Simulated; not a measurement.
ZrNBr (started from an entry of an open crystallographic database), relaxed with r2SCAN+rVV10. Space group Pmmn (No. 59), orthorhombic; a = 3.612 Å, b = 4.103 Å, c = 8.698 Å in the conventional setting, 21.49 Å³ an atom. Around Zr lie 4 N at 2.14–2.15 Å and 2 Br at 2.76 Å; around Br lie 2 Zr at 2.76 Å; around N lie 4 Zr at 2.14–2.15 Å.

The axes x, y and z are those of this cell:
```
CELL_PARAMETERS angstrom
3.61160 0.00000 0.00000
0.00000 4.10342 0.00000
0.00000 0.00000 8.69849
ATOMIC_POSITIONS crystal
Zr 0.00000 0.50000 0.10172
Zr 0.50000 0.00000 0.89828
Br 0.50000 0.50000 0.34147
Br 0.00000 0.00000 0.65853
N 0.50000 0.50000 0.96802
N 0.00000 0.00000 0.03198
```

Unstrained: PBE gives a direct gap of 1.819 eV at Γ. The lowest empty level at Z lies only 0 meV higher, so the place of the conduction bottom isn't settled. With r2SCAN the gap is 2.216 eV and direct, at Γ. The lowest empty level at Z lies only 0 meV higher, so the place of the conduction bottom isn't settled. With HSE06 the gap is 2.879 eV and direct, at Γ. The lowest empty level at Z lies only 0 meV higher, so the place of the conduction bottom isn't settled. Meshes: PBE 8×6×4, r2SCAN 8×6×4, HSE06 4×4×2. Strains are changes of length per length, and xy shears are angles. After each strain the atoms were relaxed again with r2SCAN+rVV10 within the symmetry that the strain leaves, so tilts or polar shifts that break it weren't tested; points keep the names that they have in the unstrained zone. (Simulation; spin polarisation is off.)

(1) Apply uniaxial +5.01 % along z, other directions held. How far does the gap move, against the unstrained cell?

(2) Apply xy shear, engineering strain (angle) -3.57 %. How far does the gap move, against the unstrained cell?

Results:

(1) PBE: the gap goes from 1.819 to 1.848 eV (+0.029 eV). r2SCAN: the gap goes from 2.216 to 2.244 eV (+0.028 eV). HSE06: the gap goes from 2.879 to 2.908 eV (+0.029 eV).

(2) PBE: the gap goes from 1.819 to 1.751 eV (-0.068 eV). r2SCAN: the gap goes from 2.216 to 2.146 eV (-0.070 eV). HSE06: the gap goes from 2.879 to 2.804 eV (-0.075 eV).

The runs are scalar-relativistic, without spin-orbit coupling.

The meshes of the hybrids are coarse, so their gaps aren't converged to the digits shown.

Wall-clock times with 6 atoms in the input: PBE single point (3 runs), 9.2 to 14 s each; r2SCAN single point (3 runs), 21 to 26 s each; HSE06 single point (3 runs), 2.7 to 3.3 min each. They ran on 4 threads of Intel Xeon at 2.5 GHz (Skylake/Cascade Lake). Launch command: `dft run input.yaml --threads 4 --pin off --max-ram 4608MiB --backend cpu --events-out ev --progress --plain --runs-dir out`. This isn't a like-for-like benchmark. The hosts were shared with other jobs. The program was a development build.
